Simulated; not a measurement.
# BiClO: computed properties

Method: DFT r2SCAN, scalar-relativistic, plane waves, PAW.

Plane waves to 500 eV, a k mesh through Γ of 6×6×4 on the computed 6-atom cell and Gaussian smearing (0.02 eV); no spin polarisation.

The structure is relaxed at this level of theory with its symmetry kept. Whether it is the stable form of this composition wasn't checked.

```
Bi Cl O
1.0
     3.89414    0.00000    0.00000
     0.00000    3.89414    0.00000
     0.00000    0.00000    7.57754
Bi Cl O
2 2 2
Direct
  0.00000 0.50000 0.16575
  0.50000 0.00000 0.83425
  0.00000 0.50000 0.65530
  0.50000 0.00000 0.34470
  0.00000 0.00000 0.00000
  0.50000 0.50000 0.00000
```

```
Space group                                                                                                                                 : P4/nmm (No. 129)
Volume per atom                                                                                                                             : 19.15 Å³
Formation energy from the elements' standard states (uncorrected)                                                                           : -1.415 eV/atom
Generalised Kohn–Sham band gap                                                                                                              : 2.99 eV, indirect from (0.000, 0.417, -0.500) to Z
Löwdin character of the top 1 eV of the valence band                                                                                        : Cl 3p 61 %, O 2p 29 %
Löwdin character of the lowest 1 eV of the conduction band                                                                                  : Bi 6p 74 %, O 2s 10 %
Electron masses at the edge by Cartesian direction of the standard setting (m_e; degenerate bands sorted by energy; no spin-orbit coupling) : x: 0.29; y: 0.29; z: 0.70
Hole masses at the edge by Cartesian direction of the standard setting (m_e; degenerate bands sorted by energy; no spin-orbit coupling)     : x: 0.61; y: 0.92; z: 5.3
Electronic dielectric constant xx, yy, zz of the standard setting (independent particles)                                                   : 6.0, 6.0, 5.1
Bader charges (e)                                                                                                                           : Bi (2 in the cell) 1.94, Cl (2 in the cell) -0.70, O (2 in the cell) -1.24
```

Spin-orbit coupling is left out, which matters for the bands of heavy elements.

Cost: 12 runs of about 13 core-minutes in all, on Intel Xeon Platinum 8375C (Ice Lake) (shared hosts).